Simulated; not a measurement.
# TiMo: strain energy, fitted

TiMo, Cmmm, a = 3.184 Å, b = 4.663 Å, c = 4.299 Å. The structure is a Materials Project entry; whether it is the stable form wasn't checked. The program: PBE, PAW, 420 eV, Γ-centred 14×10×10 mesh on 4 atoms, Gaussian smearing 0.10 eV; no spin polarisation. Series: biaxial strain in the a-b plane, c and atoms relaxed; x is the strain in per cent. y is the free energy over the unstrained cell, V0 = 15.957 Å³/atom.

```
x (%) y (meV/atom)
 -4.5             ?
 -3.0         19.63
 -1.5          4.99
  0.0          0.00
  1.5          5.16
  3.0         19.40
  4.5         40.83
```

Q: Fit y = c2 x² + c3 x³ to the other rows, turn c2 into a modulus, and predict the missing energy.

A: Least squares on the rows shown. y = 2.1364 x² − 0.023218 x³. In eV per unit strain² c2 is 21.36; M is the biaxial modulus (E = M V0 ε²): 21.36 × 160.2 / (15.957) = 214 GPa. With a term in x⁴ added, the coefficient of x² becomes 2.278, 7 % more, which shows how far this figure hangs on the form. At x = -4.5 the fit asked for gives 45.38 meV/atom. The run gave 44.30 meV/atom, so the fit is 1.08 meV/atom too high, 2.4 % of the span of the series, against an rms of 0.44 meV/atom on the fitted rows. The row lies outside the fitted range. With a term in x⁴ added, a fit to the same known rows predicts 41.50 meV/atom, which misses by about as much or more on the other side: the known rows don't fix the higher terms.

Wall times with 4 atoms in the input, where recorded: PBE single point, 19 s; PBE cell relaxation (6 runs), 58 to 88 s each. They ran on one thread (processor not recorded). Each time covers all that its run computed. The program was a development build.
